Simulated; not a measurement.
Crystal: TiSi.

```xyz
2
Lattice="3.7989 0.0000 0.0000 0.0000 1.8067 2.1395 0.0000 -1.8067 2.1395" Properties=species:S:1:pos:R:3 pbc="T T T"
Ti    0.0000    0.0000    0.1919
Si    1.8995    0.0000    2.3819
```

The cell comes from a database or a generator and needn't be the stable form of this composition.

Base run:

```yaml
Program: an electronic-structure code
Functional: PBEsol
Potentials_or_basis: all-electron LAPW, scalar-relativistic
Cutoff: 237 eV
Density_cutoff: 950 eV
Basis_error_allowed: 0.001 eV/atom
k_mesh: 7 × 10 × 10
Occupations: fermi-dirac, width 0.05 eV
Spin: no spin polarisation
```

Its results: band gap on the k mesh none (metal or under the smearing width); pressure -4.5 GPa; largest force 0.042 eV/Å.

**Question.** After a change of settings the same cell gave: band gap on the k mesh none (metal or under the smearing width); pressure 2.3 GPa; largest force 0.063 eV/Å. Which change was it?
A. hubbard terms from none to Ti d U = 6 eV
B. potentials or basis from all-electron LAPW, scalar-relativistic to all-electron PAW datasets made for the crystal; k mesh from 7 × 10 × 10 to 6 × 8 × 8
C. hubbard terms from none to Ti d U = 4 eV
D. k mesh from 7 × 10 × 10 to 4 × 6 × 6; occupations from fermi-dirac, width 0.05 eV to fermi-dirac, width 0.03 eV

**Answer.** C.

Caveats: U is the effective U less J, on atomic orbitals that reach past the spheres (some runs); U without spin polarisation on a metal has little footing (some runs); the U is typed as a test and isn't derived for this compound (some runs).

Not every run made on this cell is shown here.

Timing: 10 timed runs behind this (inputs of 2 atoms) took 3.2 to 79 s of wall time each (median 48 s), on 1 to 2 threads of various Arm Neoverse and Intel Xeon processors. Of these: PBEsol single point (3 runs), 3.2 to 25 s each on 1 to 2 threads; PBEsol band structure (3 runs), 34 to 48 s each on one thread. This isn't a like-for-like benchmark. The hosts were shared, so the times are rough. The program was a development build.
